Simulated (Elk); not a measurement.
# Al (Im-3m) in Elk: equation of state

Aim: energy against volume of Al in PBEsol, for its equilibrium volume and stiffness.

Program: Elk 11.2.3 (patched build). These are calculated values, not measurements. Logs are shortened: lines on timing, memory, paths and dates and some standing lists are left out, and cuts for length are marked.

## Step 1: The crystal as given

It takes space group Im-3m (No. 229, cubic). Conventional cell: a = 3.182 Å, b = 3.182 Å, c = 3.182 Å, α = 90.00°, β = 90.00°, γ = 90.00°. Al (site symmetry m-3m) has 8 Al at 2.76 Å as nearest neighbours.

This isn't the form of Al at room conditions, which is fcc.

## Step 2: Equation of state, PBEsol, 15.15 Å³/atom (volume scaled by 0.94)

elk.in

```
tasks
  0

xctype
  22

rgkmax
  10.0

gmaxvr
  20.0

lmaxapw
  10

lmaxo
  8

nrmtscf
  1.5

nxlo
  2

lorbcnd
  .true.

nempty
  8

epspot
  1e-06

epsengy
  1e-05

maxscl
  120

stype
  3

swidth
  0.001837466

tforce
  .true.

sppath
  './'

avec
  -2.94558362035 2.94558362035 2.94558362035
  2.94558362035 -2.94558362035 2.94558362035
  2.94558362035 2.94558362035 -2.94558362035

atoms
  1
  'Al.in'
  1
  0.0000000000 0.0000000000 0.0000000000   0.000 0.000 0.000

ngridk
  12 12 12
```

Al.in

```
 'Al'                                       : spsymb
 'aluminium'                                : spname
  -13.0000                                  : spzn
   49184.33496                              : spmass
  0.554700E-06    2.2000    55.3437    400    : rminsp, rmt, rmaxsp, nrmt
   6                                        : nstsp
   1   0   1   2.00000  T                   : nsp, lsp, ksp, occsp, spcore
   2   0   1   2.00000  T
   2   1   1   2.00000  F
   2   1   2   4.00000  F
   3   0   1   2.00000  F
   3   1   1   1.00000  F
   1                                        : apword
    0.1500   0  F                           : apwe0, apwdm, apwve
   0                                        : nlx
  4    : nlorb
   0   2                                    : lorbl, lorbord
    0.1500   0  F                           : lorbe0, lorbdm, lorbve
    0.1500   1  F
   1   2                                    : lorbl, lorbord
    0.1500   0  F                           : lorbe0, lorbdm, lorbve
    0.1500   1  F
   1   2                                    : lorbl, lorbord
    0.1500   0  F                           : lorbe0, lorbdm, lorbve
   -2.5562   0  T
   2   2
    0.3000   0  F
    0.3000   1  F
```

Potentials or basis: APW+lo converged.

Launch:

```bash
> OMP_NUM_THREADS=2 elk
```

INFO.OUT:

```text
┌─────────────────────────┐
│ Elk code version 11.2.3 │
└─────────────────────────┘

All units are atomic (Hartree, Bohr, etc.)

┌─────────────────────────────────────────────────┐
│ Ground-state run starting from atomic densities │
└─────────────────────────────────────────────────┘

Lattice vectors :
  -2.945583620       2.945583620       2.945583620
   2.945583620      -2.945583620       2.945583620
   2.945583620       2.945583620      -2.945583620

Reciprocal lattice vectors :
  0.5687038532E-17   1.066543361       1.066543361
   1.066543361      0.5687038532E-17   1.066543361
   1.066543361       1.066543361      0.5687038532E-17

Unit cell volume      :    102.2289876
Brillouin zone volume :    2.426417588

Muffin-tin inner radius fraction :   0.1000000000E-01

Nuclei treated as point charges

Species : 1 (Al)
 parameters loaded from : Al.in
 name : aluminium
 nuclear charge    :   -13.00000000
 electronic charge :    13.00000000
 atomic mass :    49184.33496
 muffin-tin radius :    2.200000000
 number of radial points in muffin-tin :    597
 inner part over the whole radius :   0.9988253821E-02
 number on inner part of muffin-tin    :    421
 approximate nuclear radius :   0.5839653600E-04
 number of mesh points to nuclear radius :    194
 atomic positions (lattice), magnetic fields (Cartesian) :
  1 :   0.00000000  0.00000000  0.00000000    0.00000000  0.00000000  0.00000000

Total number of atoms per unit cell :    1
Total muffin-tin volume :    44.60223810
 ratio of muffin-tin to unit cell volume :   0.4362973669

Spin treatment :
 spin-unpolarised

Number of Bravais lattice symmetries :   48
Number of crystal symmetries         :   48
Crystal has inversion symmetry
Real symmetric eigensolver will be used

k-point grid :     12    12    12
k-point offset :    0.000000000       0.000000000       0.000000000
k-point set is reduced with full crystal symmetry group
Total number of k-points :       72

Muffin-tin radius times maximum |G+k| :    10.00000000
 using average radius
Maximum |G+k| for APW functions       :    4.545454545
Maximum (1/2)|G+k|²                   :    10.33057851
Maximum |G| for potential and density :    20.00000000
Constant for pseudocharge density :   11
 order of it for each species :   18
 order of it for pair densities of each species (exact exchange by exxq0 0: 20) :   18
Radial integration step length :    1

G-vector grid sizes :     35    35    35
Number of G-vectors :    13811

Maximum angular momentum used for
 APW functions            :   10
 outer part of muffin-tin :    8
 inner part of muffin-tin :    2

Total nuclear charge    :   -13.00000000
Total core charge       :    4.000000000
Total valence charge    :    9.000000000
Total excess charge     :    0.000000000
Total electronic charge :    13.00000000

Effective Wigner radius, rₛ :    1.233618005

Number of empty states         :      8
Total number of valence states :     13
Total number of core states    :      4

Conduction state local-orbitals added automatically
Third-order local-orbitals added for an l without core states : F
Total number of local-orbitals :    109

Exchange-correlation functional :     22     0     0
 PBEsol, Phys. Rev. Lett. 100, 136406 (2008)
 gradient requirement :    1
 generalised gradient approximation (GGA)

Smearing type :    3
 Fermi-Dirac
Smearing width :   0.1837466000E-02
Effective electronic temperature (K) :    580.2258717

Mixing type :    3
 Broyden mixing, J. Phys. A: Math. Gen. 17, L317 (1984)

Kohn-Sham potential initialised from atomic data

┌──────────────────────────────┐
│ Self-consistent loop started │
└──────────────────────────────┘

┌─────────────────┐
│ Loop number : 1 │
└─────────────────┘

Energies :
 Fermi                       :     0.23622807321582
 sum of occupied eigenvalues :     -129.34224300941
 electron kinetic            :      242.60969694893
 core electron kinetic       :      180.40502007496
 Coulomb                     :     -466.90924595712
 Coulomb potential           :     -348.02138105197
 nuclear-nuclear             :     -52.199371350204
 electron-nuclear            :     -482.68194081919
 Madelung                    :     -292.89855543114
 xc potential                :     -23.930558906372
 exchange                    :     -17.568004721808
 correlation                 :    -0.59020641256615
 electron entropic           :    -0.15323301040115E-03
 total energy                :     -242.45791337557

Density of states at Fermi energy :    13.90850769
 (states/Hartree/unit cell)

Estimated indirect band gap :   0.4533581331E-02
 from k-point 48 to k-point 56
Estimated direct band gap   :   0.3592429877E-01
 at k-point 30

Charges :
 core                        :    4.000000000
 valence                     :    9.000000000
 interstitial                :    1.719715873
 muffin-tins (core leakage)
  species : 1 (Al)
   atom 1                    :    11.28028413     (  0.5099289829E-03)
 total in muffin-tins        :    11.28028413
 total calculated charge     :    12.99948986
 total charge                :    13.00000000
 error                       :   0.5101357391E-03

┌─────────────────┐
│ Loop number : 2 │
└─────────────────┘

Energies :
 Fermi                       :     0.23678610097421
 sum of occupied eigenvalues :     -129.33899590932
 electron kinetic            :      242.45612768121
 core electron kinetic       :      180.35365388918
 Coulomb                     :     -466.91094159366
 Coulomb potential           :     -348.02143028265
 nuclear-nuclear             :     -52.199371350204
 electron-nuclear            :     -482.68508840030
 Madelung                    :     -292.90022645233
 xc potential                :     -23.773693307871
 exchange                    :     -17.568161723910
 correlation                 :    -0.59020749230793
 electron entropic           :    -0.15324817817012E-03
 total energy                :     -242.61333637685

Density of states at Fermi energy :    13.91018409
 (states/Hartree/unit cell)

Estimated indirect band gap :   0.4544087086E-02
 from k-point 48 to k-point 56
Estimated direct band gap   :   0.3590774690E-01
 at k-point 30

Charges :
 core                        :    4.000000000
 valence                     :    9.000000000
 interstitial                :    1.719602553
 muffin-tins (core leakage)
  species : 1 (Al)
   atom 1                    :    11.28039745     (  0.5096672651E-03)
 total in muffin-tins        :    11.28039745
 total calculated charge     :    12.99949013
 total charge                :    13.00000000
 error                       :   0.5098688395E-03

RMS change in Kohn-Sham potential (target) :   0.6021883790     (  0.1000000000E-05)
Absolute change in total energy (target)   :   0.1554230013     (  0.1000000000E-04)

[... 11 loops left out; their totals and residuals stand in TOTENERGY.OUT and RMSDVS.OUT ...]

┌──────────────────┐
│ Loop number : 14 │
└──────────────────┘

Energies :
 Fermi                       :     0.30179912848494
 sum of occupied eigenvalues :     -128.84756429377
 electron kinetic            :      242.83397310681
 core electron kinetic       :      180.40581508404
 Coulomb                     :     -467.00631416873
 Coulomb potential           :     -347.98928728940
 nuclear-nuclear             :     -52.199371350204
 electron-nuclear            :     -482.88439836239
 Madelung                    :     -293.01167052403
 xc potential                :     -23.692250111174
 exchange                    :     -17.578689304525
 correlation                 :    -0.59027547983881
 electron entropic           :    -0.15435039785220E-03
 total energy                :     -242.34146019668

Density of states at Fermi energy :    14.02596093
 (states/Hartree/unit cell)

Estimated indirect band gap :   0.5574930611E-02
 from k-point 48 to k-point 56
Estimated direct band gap   :   0.3432493392E-01
 at k-point 30

Charges :
 core                        :    4.000000000
 valence                     :    9.000000000
 interstitial                :    1.708973638
 muffin-tins (core leakage)
  species : 1 (Al)
   atom 1                    :    11.29102636     (  0.4861547647E-03)
 total in muffin-tins        :    11.29102636
 total calculated charge     :    12.99951423
 total charge                :    13.00000000
 error                       :   0.4857748317E-03

RMS change in Kohn-Sham potential (target) :   0.3044250971E-07 (  0.1000000000E-05)
Absolute change in total energy (target)   :   0.7524918431E-05 (  0.1000000000E-04)

Convergence targets achieved

┌──────────────────┐
│ Loop number : 15 │
└──────────────────┘

Energies :
 Fermi                       :     0.30179916139545
 sum of occupied eigenvalues :     -128.84756412089
 electron kinetic            :      242.83397336052
 core electron kinetic       :      180.40581514267
 Coulomb                     :     -467.00631419891
 Coulomb potential           :     -347.98928724302
 nuclear-nuclear             :     -52.199371350204
 electron-nuclear            :     -482.88439846590
 Madelung                    :     -293.01167057740
 xc potential                :     -23.692250238382
 exchange                    :     -17.578689310898
 correlation                 :    -0.59027547985599
 electron entropic           :    -0.15435039888480E-03
 total energy                :     -242.34145997955

Density of states at Fermi energy :    14.02596104
 (states/Hartree/unit cell)

Estimated indirect band gap :   0.5574931910E-02
 from k-point 48 to k-point 56
Estimated direct band gap   :   0.3432493197E-01
 at k-point 30

Charges :
 core                        :    4.000000000
 valence                     :    9.000000000
 interstitial                :    1.708973626
 muffin-tins (core leakage)
  species : 1 (Al)
   atom 1                    :    11.29102637     (  0.4861547489E-03)
 total in muffin-tins        :    11.29102637
 total calculated charge     :    12.99951423
 total charge                :    13.00000000
 error                       :   0.4857748154E-03

┌──────────────────────────────┐
│ Self-consistent loop stopped │
└──────────────────────────────┘

Warning : core states of species 1 leak from the muffin-tin :   0.4861547489E-03

Wrote STATE.OUT

Warning : forces can be off the total's slope at a low rgkmax or by a GGA

Forces :
 species :    1 (Al)
  atom :    1
   Hellmann-Feynman          :     0.00000000   -0.00000000    0.00000000
   IBS                       :     0.00000000    0.00000000   -0.00000000
   total force               :     0.00000000    0.00000000    0.00000000
   total magnitude           :     0.00000000
```

Run time: 14 s. Hardware: 2 threads of Arm Neoverse V1, shared host; peak memory 0.09 GiB.

Results:

```yaml
Free_energy: -6594.4471 eV
Band_gap_on_the_k_mesh: none (metal or under the smearing width)
Density_of_states_at_the_Fermi_level: 0.52 states/eV per cell
```

Caveat: some core charge leaks from the spheres.

## Step 3: Equation of state, PBEsol, 15.47 Å³/atom (volume scaled by 0.96)

Changes to elk.in since step 2:

```diff
@@ -52,5 +52,5 @@
 avec
-  -2.94558362035 2.94558362035 2.94558362035
-  2.94558362035 -2.94558362035 2.94558362035
-  2.94558362035 2.94558362035 -2.94558362035
+  -2.96632785040 2.96632785040 2.96632785040
+  2.96632785040 -2.96632785040 2.96632785040
+  2.96632785040 2.96632785040 -2.96632785040
```

Al.in is that of step 2.

Potentials or basis: APW+lo converged.

Launch:

```bash
> OMP_NUM_THREADS=2 elk
```

Wall time 14 s (2 threads of Arm Neoverse V1, shared host); peak memory 0.09 GiB.

Results (log left out):

```
Free energy                          : -6594.4609 eV
Band gap on the k mesh               : none (metal or under the smearing width)
Density of states at the Fermi level : 0.52 states/eV per cell
```

Caveat: some core charge leaks from the spheres.

## Step 4: Equation of state, PBEsol, 15.79 Å³/atom (volume scaled by 0.98)

Changes to elk.in since step 3:

```diff
@@ -52,5 +52,5 @@
 avec
-  -2.96632785040 2.96632785040 2.96632785040
-  2.96632785040 -2.96632785040 2.96632785040
-  2.96632785040 2.96632785040 -2.96632785040
+  -2.98678593019 2.98678593019 2.98678593019
+  2.98678593019 -2.98678593019 2.98678593019
+  2.98678593019 2.98678593019 -2.98678593019
```

Al.in is that of step 3.

Launch:

```bash
> OMP_NUM_THREADS=2 elk
```

Run time: 14 s. Hardware: 2 threads of Arm Neoverse V1, shared host; peak memory 0.09 GiB.

It converged, with:

```
Free energy                          : -6594.4708 eV
Band gap on the k mesh               : none (metal or under the smearing width)
Density of states at the Fermi level : 0.51 states/eV per cell
```

Caveat: some core charge leaks from the spheres.

## Step 5: Equation of state, PBEsol, 16.44 Å³/atom (volume scaled by 1.02)

Changes to elk.in since step 4:

```diff
@@ -52,5 +52,5 @@
 avec
-  -2.98678593019 2.98678593019 2.98678593019
-  2.98678593019 -2.98678593019 2.98678593019
-  2.98678593019 2.98678593019 -2.98678593019
+  -3.02688180103 3.02688180103 3.02688180103
+  3.02688180103 -3.02688180103 3.02688180103
+  3.02688180103 3.02688180103 -3.02688180103
```

Al.in is that of step 4.

Launch:

```bash
> OMP_NUM_THREADS=2 elk
```

Wall time 14 s (2 threads of Arm Neoverse V1, shared host); peak memory 0.09 GiB.

The run converged. Its results:

```yaml
Free_energy: -6594.4800 eV
Band_gap_on_the_k_mesh: none (metal or under the smearing width)
Density_of_states_at_the_Fermi_level: 0.48 states/eV per cell
```

Caveat: some core charge leaks from the spheres.

## Step 6: Equation of state, PBEsol, 16.76 Å³/atom (volume scaled by 1.04)

Changes to elk.in since step 5:

```diff
@@ -52,5 +52,5 @@
 avec
-  -3.02688180103 3.02688180103 3.02688180103
-  3.02688180103 -3.02688180103 3.02688180103
-  3.02688180103 3.02688180103 -3.02688180103
+  -3.04653742845 3.04653742845 3.04653742845
+  3.04653742845 -3.04653742845 3.04653742845
+  3.04653742845 3.04653742845 -3.04653742845
```

Al.in is that of step 5.

Potentials or basis: APW+lo converged.

Launch:

```bash
> OMP_NUM_THREADS=2 elk
```

Run time: 15 s. Hardware: 2 threads of Arm Neoverse V1, shared host; peak memory 0.09 GiB.

Results (log left out):

| Item | Value |
| --- | --- |
| Free energy | -6594.4800 eV |
| Band gap on the k mesh | none (metal or under the smearing width) |
| Density of states at the Fermi level | 0.48 states/eV per cell |

Caveat: some core charge leaks from the spheres.

[end of part 1 of 2]
